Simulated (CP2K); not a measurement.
BW:

```
W B
1.0
     4.52618    0.00000    0.00000
    -3.42182    2.96268    0.00000
     0.00000    0.00000    3.09513
W B
2 2
Cartesian
  -2.2724 2.5342 0.7738
  3.3768 0.4284 2.3213
  0.0672 1.6621 0.7738
  1.0372 1.3005 2.3213
```

The cell comes from a database or a generator and needn't be the stable form of this composition.

Base run:

| Item | Value |
| --- | --- |
| Program | CP2K 2026.2 |
| Functional | LDA |
| Potentials or basis | POTENTIAL_UZH W GTH-PBE-q14, B GTH-PBE-q3; TZVP-MOLOPT-PBE-GTH basis |
| Density cutoff | 9184 eV |
| k mesh | 9 × 9 × 9 |
| Occupations | fermi-dirac, width 0.05 eV |
| Spin | no spin polarisation |

Its results: band gap on the k mesh none (metal or under the smearing width); pressure -6.7 GPa; largest force 0.098 eV/Å.

Q: The run is repeated on the same cell with these changes: functional from LDA to BLYP. What comes out?

A: Band gap on the k mesh none (metal or under the smearing width); pressure 12.4 GPa; largest force 0.131 eV/Å.

BLYP binds less tightly than LDA, so the same cell stands under more pressure.

Caveats: the potentials were made for another functional, which shifts forces and pressure; the basis of atomic orbitals isn't converged, which shifts pressures, moduli and gaps; spin-orbit coupling is left out, which moves the levels of the heavy elements (some runs).

Wall times with 4 atoms in the input: LDA band structure, 2.9 min; BLYP single point, 3.8 min. They ran on one thread of Arm Neoverse V1. Launch command of the longer: `OMP_NUM_THREADS=1 cp2k.psmp -i bw_scf.inp -o bw_scf.out`. The times give a sense of scale, and aren't a controlled comparison. The hosts were shared with other jobs, which can slow a run.
